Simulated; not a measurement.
**Ga$_{15}$AgAs$_{16}$: course of a relaxation**

All numbers below come from DFT r2SCAN, scalar-relativistic, plane waves, PAW. Run with 500 eV cutoff, 2×2×2 k-mesh, shifted by half a step, Gaussian smearing of 0.01 eV, no spin polarisation.

What was changed: Ag on a Ga site (Wyckoff letter a), charge +0, atoms relaxed at the host's cell.

In a supercell of 32 atoms the defect feels its periodic images, and the cell reads as a metal on the mesh, so a level in the gap can't be told from a carrier in the bands.

Spin polarisation was left out.

Command:

```bash
dft run input.yaml --threads 8 --pin off --max-ram 20480MiB --backend cpu --events-out ev --progress --plain --runs-dir out
```

Input:

```yaml
crystal:
  lattice:
    - [5.6661215898, 5.6661215898, 5.6661215898]
    - [-5.6661215898, -5.6661215898, 5.6661215898]
    - [5.6661215898, -5.6661215898, -5.6661215898]
  atoms:
    - { symbol: Ag, position: [0.762909955, 0.2635411417, 0.0122365443] }
    - { symbol: Ga, position: [0.0, 0.0, 0.0] }
    - { symbol: Ga, position: [0.75, 0.5, 0.75] }
    - { symbol: Ga, position: [0.0, 0.25, 0.75] }
    - { symbol: Ga, position: [0.25, 0.0, 0.75] }
    - { symbol: Ga, position: [0.25, 0.75, 0.0] }
    - { symbol: Ga, position: [0.5, 0.5, 0.0] }
    - { symbol: Ga, position: [0.75, 0.0, 0.25] }
    - { symbol: Ga, position: [0.75, 0.75, 0.5] }
    - { symbol: Ga, position: [0.0, 0.5, 0.5] }
    - { symbol: Ga, position: [0.25, 0.25, 0.5] }
    - { symbol: Ga, position: [0.5, 0.0, 0.5] }
    - { symbol: Ga, position: [0.5, 0.75, 0.75] }
    - { symbol: Ga, position: [0.0, 0.75, 0.25] }
    - { symbol: Ga, position: [0.25, 0.5, 0.25] }
    - { symbol: Ga, position: [0.5, 0.25, 0.25] }
    - { symbol: As, position: [0.7677066959, 0.2556667329, 0.7683704617] }
    - { symbol: As, position: [0.0, 0.0, 0.75] }
    - { symbol: As, position: [0.75, 0.5, 0.5] }
    - { symbol: As, position: [0.0, 0.25, 0.5] }
    - { symbol: As, position: [0.25, 0.0, 0.5] }
    - { symbol: As, position: [0.25, 0.75, 0.75] }
    - { symbol: As, position: [0.5, 0.5, 0.75] }
    - { symbol: As, position: [0.745754478, -0.0036361073, 0.0006637066] }
    - { symbol: As, position: [0.75, 0.75, 0.25] }
    - { symbol: As, position: [-0.0171305377, 0.4878866127, 0.237007629] }
    - { symbol: As, position: [0.25, 0.25, 0.25] }
    - { symbol: As, position: [0.5, 0.0, 0.25] }
    - { symbol: As, position: [0.5, 0.75, 0.5] }
    - { symbol: As, position: [0.0, 0.75, 0.0] }
    - { symbol: As, position: [0.25, 0.5, 0.0] }
    - { symbol: As, position: [0.5037879102, 0.2548915225, 0.0061121793] }
  host:
    lattice:
      - [0.0, 2.8330607949, 2.8330607949]
      - [2.8330607949, 0.0, 2.8330607949]
      - [2.8330607949, 2.8330607949, 0.0]
    atoms:
      - { symbol: Ga, position: [0.0, 0.0, 0.0] }
      - { symbol: As, position: [0.75, 0.75, 0.75] }
basis:
  ecutwfc: 500
  xc_grid: 3
kpoints:
  mp_grid: { grid: [2, 2, 2], shift: [0.5, 0.5, 0.5] }
hamiltonian:
  xc: r2scan
scf:
  occupations: { method: gaussian, width: 0.01 }
output:
  forces: true
  stress: false
  eigenvalues: true
  charged_corrections:
    defect_position: [0.75, 0.25, 0.0]
    epsilon: [[13.587, 0.0, 0.0], [0.0, 13.587, 0.0], [0.0, 0.0, 13.587]]
  write_density: true
  write_potential: true
  elf: true
  volumetric_format: npy
relax:
  adjacent_minimum: "off"
  f_tol: 0.025
  max_steps: 45
```

F is the free energy.

Steps:

| step | F − F(1) (eV) | largest force component (eV/Å) |
| --- | --- | --- |
| 1 | 0.0000 | 2.794 |
| 2 | -0.7998 | 0.672 |
| 3 | -0.8576 | 0.086 |
| 4 | -0.8567 | 0.086 |
| 5 | -0.8619 | 0.010 |

Relaxed structure:

```cif
data_structure
_symmetry_space_group_name_H-M 'P 1'
_symmetry_Int_Tables_number 1
_cell_length_a 9.8140
_cell_length_b 9.8140
_cell_length_c 9.8140
_cell_angle_alpha 109.471
_cell_angle_beta 109.471
_cell_angle_gamma 109.471
_cell_volume 727.64
loop_
_atom_site_label
_atom_site_type_symbol
_atom_site_fract_x
_atom_site_fract_y
_atom_site_fract_z
_atom_site_occupancy
Ag1 Ag 0.75075 0.25032 0.00112 1
Ga1 Ga 0.99842 0.99876 0.99945 1
Ga2 Ga 0.75164 0.49945 0.75054 1
Ga3 Ga 0.00210 0.25021 0.74700 1
Ga4 Ga 0.25095 0.00097 0.75275 1
Ga5 Ga 0.25044 0.75027 0.00077 1
Ga6 Ga 0.50022 0.49955 0.00207 1
Ga7 Ga 0.74906 0.99880 0.24875 1
Ga8 Ga 0.75042 0.75027 0.50081 1
Ga9 Ga 0.00062 0.50182 0.50032 1
Ga10 Ga 0.25038 0.25025 0.50074 1
Ga11 Ga 0.50239 0.00096 0.50123 1
Ga12 Ga 0.49855 0.74473 0.74886 1
Ga13 Ga 0.00406 0.75578 0.25448 1
Ga14 Ga 0.24990 0.50175 0.25094 1
Ga15 Ga 0.49666 0.25030 0.25242 1
As1 As 0.75435 0.25020 0.74427 1
As2 As 0.99929 0.00022 0.75012 1
As3 As 0.74977 0.50029 0.49970 1
As4 As 0.00040 0.25029 0.49675 1
As5 As 0.25438 0.00425 0.50472 1
As6 As 0.25156 0.75080 0.75195 1
As7 As 0.50035 0.49622 0.75072 1
As8 As 0.74635 0.98957 0.99670 1
As9 As 0.75097 0.74980 0.25143 1
As10 As 0.00713 0.51101 0.25755 1
As11 As 0.24638 0.25026 0.25076 1
As12 As 0.49975 0.00028 0.24958 1
As13 As 0.50151 0.75072 0.50177 1
As14 As 0.00105 0.74975 0.00134 1
As15 As 0.24930 0.50027 0.00009 1
As16 As 0.49392 0.25023 0.00468 1
```

The run converged. The run took 3.3 min on 8 threads of Intel(R) Xeon(R) Platinum 8488C (Sapphire Rapids), on a shared host, peak memory 5.3 GiB.